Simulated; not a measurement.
Starting structure, F put at a top S site (MoS$_{2}$, R-3m (No. 166), (0 0 1) face):

```yaml
crystal:
  lattice:
    - [3.13346, 0.00000, 0.00000]
    - [-1.56673, 2.71365, 0.00000]
    - [0.00000, 0.00000, 28.16469]
  atoms:
    - { symbol: S, position: [0.00000, 0.00000, 0.30180] }
    - { symbol: Mo, position: [0.66667, 0.33333, 0.35871] }
    - { symbol: S, position: [0.33333, 0.66667, 0.41562] }
    - { symbol: S, position: [0.66667, 0.33333, 0.51392] }
    - { symbol: Mo, position: [0.33333, 0.66667, 0.57095] }
    - { symbol: S, position: [0.00000, 0.00000, 0.62804] }
    - { symbol: F, position: [0.00000, 0.00000, 0.68556] }
```

Computed with DFT PBE+D3(BJ), scalar-relativistic, plane waves, PAW. Plane waves to 420 eV, a k mesh through Γ of 9×9×1 on the computed 7-atom cell and Gaussian smearing (0.10 eV); no spin polarisation. The cell repeats along c with a dipole correction in the vacuum.

Atoms 1, 2, 3 (counted from 1) are held. The cell is fixed. Force threshold 0.03 eV/Å.

Q: Where does it end?

A: The energy falls by 0.127 eV in 5 steps, to:

```
CELL_PARAMETERS angstrom
3.13346 0.00000 0.00000
-1.56673 2.71365 0.00000
0.00000 0.00000 28.16469
ATOMIC_POSITIONS crystal
S 0.00000 0.00000 0.30180
Mo 0.66667 0.33333 0.35871
S 0.33333 0.66667 0.41562
S 0.66667 0.33333 0.51430
Mo 0.33333 0.66667 0.57301
S 0.00000 0.00000 0.62566
F 0.00000 0.00000 0.68551
```

The end is the local minimum or symmetric point that this start leads to.

Spin polarisation was left out, and a magnetic state may lie lower.

The reference crystal is a form of MoS2, which isn't its usual structure.

Cost: 1 run of about 1.1 core-minutes, on AMD EPYC 7R43 (Zen 3) (shared hosts).